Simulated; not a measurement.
Write the native input for the program that does the following.

| Quantity | Value |
| --- | --- |
| Task | relaxation of cell and atoms |
| Functional | PBEsol |
| Potentials or basis | all-electron LAPW, scalar-relativistic |
| Basis error allowed | 0.001 eV/atom |
| k mesh | 8 × 8 × 8 |
| Occupations | fermi-dirac, width 0.05 eV |
| Spin | no spin polarisation |

The system is AlAs.

```
CELL_PARAMETERS angstrom
0.00000 2.83040 2.83040
2.83040 0.00000 2.83040
2.83040 2.83040 0.00000
ATOMIC_POSITIONS crystal
As 0.75000 0.75000 0.75000
Al 0.00000 0.00000 0.00000
```

One way to write it, as run:

input.yaml

```yaml
crystal:
  lattice:
    - [0.0, 2.8304, 2.8304]
    - [2.8304, 0.0, 2.8304]
    - [2.8304, 2.8304, 0.0]
  atoms:
    - { symbol: As, position: [0.75, 0.75, 0.75] }
    - { symbol: Al, position: [0.0, 0.0, 0.0] }
kpoints:
  mp_grid: { grid: [8, 8, 8] }
scf:
  occupations: { method: fermi_dirac, width: 0.05 }
hamiltonian:
  xc: pbesol
  pseudopotentials: { kind: all_electron, lapw: { basis_error: 0.001 } }
output:
  forces: true
  stress: true
relax:
  f_tol: 0.005
  max_steps: 60
  cell: {}
```

Potentials or basis: all-electron LAPW, scalar-relativistic.

Launch:

```bash
$ dft run input.yaml --threads 1 --pin off --max-ram 3072MiB --backend cpu --events-out ev --progress --plain --runs-dir out
```

It gave:

```
Relaxed volume                         : 22.84 Å³/atom
Relaxed cell                           : a = 4.012 Å, b = 4.012 Å, c = 4.012 Å, α = 60.00°, β = 60.00°, γ = 60.00°
Space group after relaxing (to 0.05 Å) : F-43m (No. 216)
Energy gained by relaxing              : 0.3 meV/atom
Ionic steps                            : 4
Pressure after relaxing                : 0.0 GPa
Band gap on the k mesh                 : 1.34 eV
```

Run time: 42 s on 1 thread of Intel(R) Xeon(R) Processor @ 2.50GHz (Skylake/Cascade Lake) (shared host), peak memory 0.31 GiB.
